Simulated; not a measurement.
Crystal: SrTe.

```
Te Sr
1.0
     4.08792    0.00000    0.00000
     0.00000    4.08792    0.00000
     0.00000    0.00000    4.08792
Te Sr
1 1
Direct
  0.50000 0.50000 0.50000
  0.00000 0.00000 0.00000
```

The cell comes from a database or a generator and needn't be the stable form of this composition.

| Property | Result |
| --- | --- |
| Program | unnamed code |
| Task | single point |
| Functional | PBE |
| Potentials or basis | built-in PAW |
| Cutoff | 420 eV (not typed: the program's choice for these potentials) |
| k mesh | 7 × 7 × 7 |
| Occupations | fermi-dirac, width 0.05 eV |
| Spin | no spin polarisation |

On this cell: pressure -0.1 GPa; largest force zero by symmetry; band gap on the k mesh 0.88 eV, direct.

The same run follows on a disturbed copy (atoms moved at random, drawn with an rms of 0.05 Å):

```xyz
2
Lattice="4.0879 0.0000 0.0000 0.0000 4.0879 0.0000 0.0000 0.0000 4.0879" Properties=species:S:1:pos:R:3 pbc="T T T"
Te    2.0589    2.0329    2.0332
Sr    0.0063   -0.0646   -0.0145
```

What does the disturbed cell give?

The energy moves by +0.7 meV/atom; pressure 0.0 GPa; largest force 0.049 eV/Å; band gap on the k mesh 0.88 eV, direct.

Forces on the atoms (eV/Å):
```
Te  -0.008 -0.048 -0.003
Sr   0.008  0.048  0.003
```

Caveats: odd divisions of the mesh miss points on the zone boundary, where band edges often lie, so the gap on the mesh can be too wide; spin-orbit coupling is left out, which moves the levels of the heavy elements.

A k mesh can miss the band edges.

Cost: of two timed runs behind this (PBE single point; inputs of 2 atoms), the shorter took 0.82 s of wall time and the longer 13 s, on 2 threads of Arm Neoverse V2. Launch command: `dft run input.yaml --threads 2 --pin off --max-ram 5120MiB --backend cpu --events-out ev --progress --plain --runs-dir out`. The hosts were shared, and the program was a development build.
